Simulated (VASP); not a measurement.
TiS: single point with PBE

TiS:

```xyz
2
Lattice="3.2672 0.0000 0.0000 -1.6336 2.8295 0.0000 0.0000 0.0000 3.2171" Properties=species:S:1:pos:R:3 pbc="T T T"
Ti    1.6336    0.9432    0.0000
S     0.0000    0.0000    1.6085
```

The cell comes from a database or a generator and needn't be the stable form of this composition.

```
Program             : VASP 6.6.1
Task                : single point
Functional          : PBE
Potentials or basis : VASP PAW PBE potentials, release 64 (Ti_sv_GW, S_GW)
Cutoff              : 450 eV
k mesh              : 6 × 6 × 5
Occupations         : gaussian, width 0.02 eV
Spin                : no spin polarisation
```

```
Pressure               : 0.0 GPa
Band gap on the k mesh : none (metal or under the smearing width)
```

Stress tensor (GPa, compression positive):
```
 0.03  0.00  0.00
 0.00  0.03  0.00
 0.00  0.00 -0.07
```

Levels at points of the mesh, in eV from the Fermi level:
| k point | band 7 | band 8 | band 9 | band 10 | band 11 | band 12 |
| --- | --- | --- | --- | --- | --- | --- |
| (0.00, 0.00, 0.00) | -3.14 | -2.73 | -2.12 | 1.32 | 1.32 | 2.62 |
| (0.50, 0.00, 0.00) | -3.72 | -3.02 | -1.81 | 0.84 | 2.14 | 2.23 |

Run time: 9.5 s on 1 thread of Intel(R) Xeon(R) Platinum 8259CL CPU @ 2.50GHz (Skylake/Cascade Lake), with other jobs on the host, peak memory 0.15 GiB.

Caveat: the k mesh is coarse (spacing up to 0.39 Å⁻¹), so the values aren't converged; the cutoff is under 1.25 times the usual one of these potentials, so pressure, stress and relaxed cells hold a basis-set (Pulay) error.
